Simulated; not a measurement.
# TaTi (Cmmm): further runs

One crystal, TaTi, is run at these levels: PBEsol; tasks: single point.

Everything below comes from runs of the program. Logs are shortened: lines on timing, memory, paths and dates and some standing lists are left out, and cuts for length are marked.

## 1. Starting point

Symmetry: Cmmm, No. 65, orthorhombic system. Conventional cell: a = 3.266 Å, b = 4.595 Å, c = 4.684 Å, α = 90.00°, β = 90.00°, γ = 90.00°. Ta (site symmetry mmm) has 4 Ta at 2.82 Å and 4 Ti at 2.86 Å as nearest neighbours. Ti (site symmetry mmm) is surrounded by 4 Ti at 2.82 Å and 4 Ta at 2.86 Å.

The cell comes from a database or a generator and needn't be the stable form of this composition.

## 2. Single point, PBEsol, 16.52 Å³/atom (volume scaled by 0.94)

Contents of input.yaml:

```yaml
crystal:
  lattice:
    - [1.5995423285, -2.2505918848, 0.0]
    - [1.5995423285, 2.2505918848, 0.0]
    - [0.0, 0.0, 4.5885073962]
  atoms:
    - { symbol: Ta, position: [0.0, 0.0, 0.0] }
    - { symbol: Ti, position: [0.5, 0.5, 0.5] }
kpoints:
  mp_grid: { grid: [10, 10, 6] }
scf:
  occupations: { method: fermi_dirac, width: 0.05 }
hamiltonian:
  xc: pbesol
  pseudopotentials: { kind: all_electron, lapw: { basis_error: 0.0005 } }
output:
  forces: true
  stress: true
  eigenvalues: true
```

Potentials or basis: all-electron LAPW, scalar-relativistic.

Started as:

```bash
$ dft run input.yaml --threads 1 --pin off --max-ram 3072MiB --backend cpu --events-out ev --progress --plain --runs-dir out
```

Standard output:

```text
Warning: RAYON_NUM_THREADS=1 ignored (pool sized by the plan → 1); use --threads N
LAPW: plane waves up to 9.027 Å⁻¹, error target 5.0e-4 eV per atom; small_component_spin mean_spin; Ti in spheres of 1.381 Å, 12 of its electrons in bands, Dirac shells []; Ta in spheres of 1.381 Å, 43 of its electrons in bands, Dirac shells [] (how accurate: hamiltonian.pseudopotentials.lapw.basis_error, Limitations)
Engine: dft, aarch64-unknown-linux-gnu
Pseudopotentials: kind: all_electron
Pseudopotential: Ta, LAPW, valence charge 43, lapw/all_electron/scalar/gaussian/Ta, Koelling and Harmon's equation, gaussian nucleus
Pseudopotential: Ti, LAPW, valence charge 12, lapw/all_electron/scalar/gaussian/Ti, Koelling and Harmon's equation, gaussian nucleus
Functional definition: PBEsol
  exchange = pbesol_x
  correlation = pbesol_c
Crystal: 2 atoms, lattice volume = 33.036 Å³
Basis set: ecut = 310.43092640888744 eV, 395 PW (Γ), exchange–correlation at level 2
Bands: 33, of which v1, the nominal top of the filled ones, is band 28 counted from 1 (27 counted from 0)
Symmetry: 8 space group operations
Space group: Cmmm (ITA 65), of the structure as read, at distance tolerance 3.2e-5 Å
k-points: 124 of 600
Non-local potential: Ta, projectors of the file, none
Non-local potential: Ti, projectors of the file, none
Initial density: superposition of atomic densities (chi_scale 0.1, normalization cell, long waves kept (reshape's long-wave potential 0.00 eV rms))
Initial wavefunctions: plane waves of lowest kinetic energy (no species holds an atomic orbital)
Functional: x = pbesol(κ = 0.804, μ = 0.12345679012345678), c = pbesol(β = 0.046)
iter 1 solved again at ethr=2.67e-4 eV; its pass at ethr=1.00e-1 eV (dr2=1.47e-1 eV) is discarded
SCF iter   1: F=—  HF=-447651.152127 eV  |F-HF|=—  |Δ(HF+E_count)|=         —  Δρ=2.57e-2  dr2=1.48e-1  ethr=2.67e-4  ⟨swp⟩=2.8  Hψ=26127  notcnv=0
preconditioner: auto → Kerker (q_TF=auto, 2.970 Å⁻¹)  [metal: Δε(μ)=0.009 eV  Ē_g=21.405 eV  σ=0.050 eV  W_gap=0.05  n_scr=18 (ndim 8)  ℏωp=38.2 eV  f_vac=0.000  D(μ)=3.64/eV (n_scr^D=42)]
SCF iter   2: F=—  HF=-447650.919147 eV  |F-HF|=—  |Δ(HF+E_count)|=   2.33e-1  Δρ=2.34e-2  dr2=6.46e-1  ethr=2.67e-4  ⟨swp⟩=2.9  Hψ=13356  notcnv=0
SCF iter   3: F=—  HF=-447650.861022 eV  |F-HF|=—  |Δ(HF+E_count)|=   5.81e-2  Δρ=1.39e-2  dr2=1.34e-1  ethr=2.67e-4  ⟨swp⟩=2.0  Hψ=12803  notcnv=0
SCF iter   4: F=—  HF=-447650.835146 eV  |F-HF|=—  |Δ(HF+E_count)|=   2.59e-2  Δρ=7.75e-3  dr2=2.00e-2  ethr=2.44e-4  ⟨swp⟩=2.0  Hψ=11765  notcnv=0
SCF iter   5: F=—  HF=-447650.829698 eV  |F-HF|=—  |Δ(HF+E_count)|=         —  Δρ=4.58e-3  dr2=7.75e-3  ethr=3.63e-5  ⟨swp⟩=2.0  Hψ=12536  notcnv=0
the basis was enlarged: its passes take 197.7 KiB over the memory plan, 1 of 1 planned eigensolver slots
SCF iter   6: F=—  HF=-447650.829028 eV  |F-HF|=—  |Δ(HF+E_count)|=   6.70e-4  Δρ=1.58e-3  dr2=2.02e-3  ethr=1.41e-5  ⟨swp⟩=2.0  Hψ=12542  notcnv=0
iter 7 solved again at ethr=1.18e-7 eV; its pass at ethr=3.66e-6 eV (dr2=6.50e-5 eV) is discarded
SCF iter   7: F=—  HF=-447650.828936 eV  |F-HF|=—  |Δ(HF+E_count)|=   9.25e-5  Δρ=3.86e-4  dr2=6.50e-5  ethr=1.18e-7  ⟨swp⟩=2.0  Hψ=20988  notcnv=0
SCF iter   8: F=—  HF=-447650.828936 eV  |F-HF|=—  |Δ(HF+E_count)|=   4.58e-7  Δρ=1.08e-4  dr2=7.32e-6  ethr=1.18e-7  ⟨swp⟩=2.0  Hψ=12540  notcnv=0
SCF iter   9: F=—  HF=-447650.828936 eV  |F-HF|=—  |Δ(HF+E_count)|=   4.63e-7  Δρ=3.14e-5  dr2=1.14e-6  ethr=1.33e-8  ⟨swp⟩=2.0  Hψ=12540  notcnv=0
SCF iter  10: F=-447650.828936 eV  HF=-447650.828936 eV  |F-HF|=3.05e-8  |Δ(HF+E_count)|=   1.15e-7  Δρ=6.10e-6  dr2=3.25e-8  ethr=2.06e-9  ⟨swp⟩=2.0  Hψ=12540  notcnv=0
SCF 1 converged in 10 iterations: F = -447650.828936 eV  dr2 = 3.25e-8
SCF converged after 10 iterations
Free energy (F): -447650.828936 eV
Harris-Foulkes:  -447650.828936 eV  (|F-HF|=3.05e-8)
Internal energy: -447650.796403 eV  (E = F + TS)
E sigma→0 (E₀):  -447650.812669 eV
Entropy (-TS):   -0.032533 eV (-16.266 meV/atom)
Fermi energy:    20.653040 eV
--- Per-component energies (eV) ---
  E_band       = -4300.712964
  E_kinetic    = 497184.730740
  E_xc         = -9619.916882
  E_electrostatic = -935215.610261  (all electrons and nuclei)
  E_smearing   = -0.032533  (= −TS)
  E_closure    = 0.000000  (closes the sum)
  E_atoms      = -447633.264504  (free atoms, spherical and without spin; not in F)
  Σ components = -447650.828936   (vs F -447650.828936, Δ=0.00e0)
  Basis errors (estimates in eV, not in F): energy 8.0e-5 per atom: plane waves 6.2e-5 (3.2e-5 summed), levels above the bands 1.1e-35, relativity 1.0e-8, radial functions 1.8e-5, core shells 1.0e-7; eigenvalues (radial functions only) 4.5e-7; not estimated: angular momenta, meshes, grids; target (lapw.basis_error) 5.0e-4; muffin-tin radii Ti 1.381 Å, Ta 1.381 Å
--- Forces (eV/Å), atoms counted from 1 ---
  atom   1  Ta     0.00000000     0.00000000     0.00000000
  atom   2  Ti    -0.00000000     0.00000000     0.00000000
  max |Σ_I F_I| component: 1.97e-31 eV/Å
--- Stress (GPa, compression-positive) ---
        5.059425       0.000000      -0.000000
        0.000000       6.777311       0.000000
       -0.000000       0.000000       4.050717
  P = ⅓ Tr σ = 5.2958 GPa (52.958 kbar)
--- Band table (eV; the first three rows and the last of 124) ---
  k-point 0: bands = ["-373.1552", "-373.1395", "-373.1336", "-194.9286", "-194.9266", "-194.9208", "-194.9087", "-194.8973", "-46.2331", "-35.3837", "-13.1006", "-12.3442", "-12.0564", "-11.5338", "-11.4562", "-11.3825", "1.9868", "1.9884", "1.9946", "2.0118", "2.0128", "2.0313", "2.0841", "13.4041", "17.0017", "19.4309", "21.4705", "21.5303", "21.7106", "22.1268", "23.6119", "23.7261", "24.9040"]
  k-point 1: bands = ["-373.1552", "-373.1395", "-373.1336", "-194.9286", "-194.9266", "-194.9208", "-194.9087", "-194.8973", "-46.2331", "-35.3840", "-13.0563", "-12.3373", "-12.0564", "-11.5872", "-11.4642", "-11.3824", "1.9868", "1.9881", "1.9945", "2.0116", "2.0125", "2.0313", "2.0840", "13.6552", "17.0069", "19.5200", "21.3346", "21.4363", "21.5896", "21.9433", "23.5437", "23.7168", "24.8044"]
  k-point 2: bands = ["-373.1552", "-373.1395", "-373.1336", "-194.9286", "-194.9266", "-194.9208", "-194.9087", "-194.8973", "-46.2329", "-35.3848", "-12.9567", "-12.3230", "-12.0563", "-11.7049", "-11.4806", "-11.3824", "1.9867", "1.9877", "1.9944", "2.0113", "2.0118", "2.0314", "2.0839", "14.2935", "16.8702", "19.7491", "20.6965", "21.0142", "21.2386", "22.5909", "23.3637", "23.6990", "24.6026"]
  k-point 123: bands = ["-373.1552", "-373.1395", "-373.1336", "-194.9286", "-194.9266", "-194.9208", "-194.9087", "-194.8972", "-46.0754", "-35.2330", "-13.4270", "-12.8847", "-12.6387", "-12.0974", "-11.7842", "-11.6283", "1.9826", "1.9836", "1.9884", "2.0113", "2.0279", "2.0430", "2.0635", "17.2639", "18.4671", "18.9461", "19.6757", "21.8855", "21.9126", "22.4864", "22.7996", "25.1264", "28.0250"]
```

It took 55 s on 1 thread of Arm Neoverse V1, shared host; peak memory 0.64 GiB.

What came out:

```yaml
Free_energy: -447650.8289 eV
Pressure: 5.3 GPa
Band_gap_on_the_k_mesh: none (metal or under the smearing width)
```

## 3. Single point, PBEsol, 16.87 Å³/atom (volume scaled by 0.96)

Changes to input.yaml since step 2:

```diff
@@ -2,5 +2,5 @@
   lattice:
-    - [1.5995423285, -2.2505918848, 0.0]
-    - [1.5995423285, 2.2505918848, 0.0]
-    - [0.0, 0.0, 4.5885073962]
+    - [1.6108070822, -2.2664416456, 0.0]
+    - [1.6108070822, 2.2664416456, 0.0]
+    - [0.0, 0.0, 4.6208218932]
   atoms:
```

Potentials or basis: all-electron LAPW, scalar-relativistic.

Started as:

```bash
$ dft run input.yaml --threads 1 --pin off --max-ram 3072MiB --backend cpu --events-out ev --progress --plain --runs-dir out
```

It took 56 s on 1 thread of Arm Neoverse V1, shared host; peak memory 0.64 GiB.

The run converged. Its results:

```
Free energy            : -447650.8443 eV
Pressure               : 1.8 GPa
Band gap on the k mesh : none (metal or under the smearing width)
```

## 4. Single point, PBEsol, 17.22 Å³/atom (volume scaled by 0.98)

Changes to input.yaml since step 3:

```diff
@@ -2,5 +2,5 @@
   lattice:
-    - [1.6108070822, -2.2664416456, 0.0]
-    - [1.6108070822, 2.2664416456, 0.0]
-    - [0.0, 0.0, 4.6208218932]
+    - [1.6219164476, -2.2820727716, 0.0]
+    - [1.6219164476, 2.2820727716, 0.0]
+    - [0.0, 0.0, 4.6526906375]
   atoms:
```

Started as:

```bash
$ dft run input.yaml --threads 1 --pin off --max-ram 3072MiB --backend cpu --events-out ev --progress --plain --runs-dir out
```

Wall time 54 s (1 thread of Arm Neoverse V1, shared host); peak memory 0.62 GiB.

Results (log left out):

```yaml
Free_energy: -447650.8450 eV
Pressure: -1.4 GPa
Band_gap_on_the_k_mesh: none (metal or under the smearing width)
```

## 5. Single point, PBEsol, 17.57 Å³/atom

Changes to input.yaml since step 4:

```diff
@@ -2,5 +2,5 @@
   lattice:
-    - [1.6219164476, -2.2820727716, 0.0]
-    - [1.6219164476, 2.2820727716, 0.0]
-    - [0.0, 0.0, 4.6526906375]
+    - [1.632875675, -2.29749265, 0.0]
+    - [1.632875675, 2.29749265, 0.0]
+    - [0.0, 0.0, 4.68412869]
   atoms:
```

Started as:

```bash
$ dft run input.yaml --threads 1 --pin off --max-ram 3072MiB --backend cpu --events-out ev --progress --plain --runs-dir out
```

Run time: 57 s. Hardware: 1 thread of Arm Neoverse V1, shared host; peak memory 0.62 GiB.

The run converged. Its results:

```yaml
Free_energy: -447650.8321 eV
Pressure: -4.4 GPa
Band_gap_on_the_k_mesh: none (metal or under the smearing width)
```

## 6. Single point, PBEsol, 17.92 Å³/atom (volume scaled by 1.02)

Changes to input.yaml since step 5:

```diff
@@ -2,5 +2,5 @@
   lattice:
-    - [1.632875675, -2.29749265, 0.0]
-    - [1.632875675, 2.29749265, 0.0]
-    - [0.0, 0.0, 4.68412869]
+    - [1.6436897363, -2.3127082765, 0.0]
+    - [1.6436897363, 2.3127082765, 0.0]
+    - [0.0, 0.0, 4.7151503139]
   atoms:
```

Potentials or basis: all-electron LAPW, scalar-relativistic.

Started as:

```bash
$ dft run input.yaml --threads 1 --pin off --max-ram 3072MiB --backend cpu --events-out ev --progress --plain --runs-dir out
```

Wall time 58 s (1 thread of Arm Neoverse V1, shared host); peak memory 0.62 GiB.

The run converged. Its results:

| Quantity | Value |
| --- | --- |
| Free energy | -447650.8069 eV |
| Pressure | -7.1 GPa |
| Band gap on the k mesh | none (metal or under the smearing width) |

## 7. Single point, PBEsol, 18.28 Å³/atom (volume scaled by 1.04)

Changes to input.yaml since step 6:

```diff
@@ -2,5 +2,5 @@
   lattice:
-    - [1.6436897363, -2.3127082765, 0.0]
-    - [1.6436897363, 2.3127082765, 0.0]
-    - [0.0, 0.0, 4.7151503139]
+    - [1.6543633454, -2.3277262836, 0.0]
+    - [1.6543633454, 2.3277262836, 0.0]
+    - [0.0, 0.0, 4.745769031]
   atoms:
```

Started as:

```bash
$ dft run input.yaml --threads 1 --pin off --max-ram 3072MiB --backend cpu --events-out ev --progress --plain --runs-dir out
```

Run time: 58 s. Hardware: 1 thread of Arm Neoverse V1, shared host; peak memory 0.62 GiB.

Results (log left out):

* Free energy: -447650.7703 eV
* Pressure: -9.6 GPa
* Band gap on the k mesh: none (metal or under the smearing width)

## 8. Single point, PBEsol, 18.63 Å³/atom (volume scaled by 1.06)

Changes to input.yaml since step 7:

```diff
@@ -2,5 +2,5 @@
   lattice:
-    - [1.6543633454, -2.3277262836, 0.0]
-    - [1.6543633454, 2.3277262836, 0.0]
-    - [0.0, 0.0, 4.745769031]
+    - [1.6649009757, -2.3425529654, 0.0]
+    - [1.6649009757, 2.3425529654, 0.0]
+    - [0.0, 0.0, 4.7759976742]
   atoms:
```

Started as:

```bash
$ dft run input.yaml --threads 1 --pin off --max-ram 3072MiB --backend cpu --events-out ev --progress --plain --runs-dir out
```

Wall time 56 s (1 thread of Arm Neoverse V1, shared host); peak memory 0.62 GiB.

Results (log left out):

```
Free energy            : -447650.7234 eV
Pressure               : -11.8 GPa
Band gap on the k mesh : none (metal or under the smearing width)
```

## 9. The reference run

An earlier run on the cell as given: functional PBEsol; potentials or basis all-electron LAPW, scalar-relativistic; cutoff 272 eV (chosen from the basis error); basis error allowed 0.001 eV/atom; k mesh 10 × 10 × 6; occupations fermi-dirac, width 0.05 eV; no spin polarisation.

* Pressure: -4.4 GPa
* Band gap on the k mesh: none (metal or under the smearing width)
